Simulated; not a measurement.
## Stress against strain in AgCl

```
CELL_PARAMETERS angstrom
3.43397 0.00000 0.00000
0.00000 3.43397 0.00000
0.00000 0.00000 3.43397
ATOMIC_POSITIONS crystal
Ag 0.00000 0.00000 0.00000
Cl 0.50000 0.50000 0.50000
```

Atom numbers follow the list: Ag1, Cl2.

The cell is the one relaxed in the Materials Project (mp-726265), not relaxed further here; entries there can be hypothetical.

Theory: DFT, PBEsol, all-electron LAPW, scalar-relativistic.

Settings: a Γ-centred 9×9×9 k mesh, Fermi–Dirac smearing of 0.01 eV, basis error target 1 meV/atom, no spin polarisation.

The strain is applied along the Cartesian axes of the cell as listed (γ is the engineering shear, twice εxy = εyz = εzx). Fractional coordinates are held (clamped ions).

σ is the change of stress from the unstrained cell, whose pressure is -4.59 GPa (positive in compression); in σ tension is positive, so slopes are stress–strain coefficients at that pressure.

Only quantities that a quadratic follows smoothly over the whole series are listed; rougher ones are left out.

```csv
γ,σxy (GPa)
-0.0300,0.45
-0.0200,0.30
0.0000,0.00
0.0100,-0.15
0.0200,-0.30
0.0300,-0.44
```

**Question.** Fit the series and read off the stiffness at zero strain.

**Answer.** Least-squares fits y = p0 + p1 x + p2 x² to the rows give σxy (GPa): p1 = -14.9, p2 = 6.7. So C44 (clamped ions) = -15 GPa.

**Question.** One run, at γ = -0.0100, is withheld. Predict its row.

**Answer.** The fits give 0.15; the run gave 0.15.

Cost: 7 timed runs behind this (inputs of 2 atoms) took 7.3 to 10 s of wall time each (median 7.6 s), on one thread of Arm Neoverse V2 or Intel Xeon 6975P-C (Granite Rapids). Launch command: `dft run input.yaml --threads 1 --pin off --max-ram 3072MiB --backend cpu --events-out ev --progress --plain --runs-dir out`. The hosts were shared with other jobs. The program was a development build.
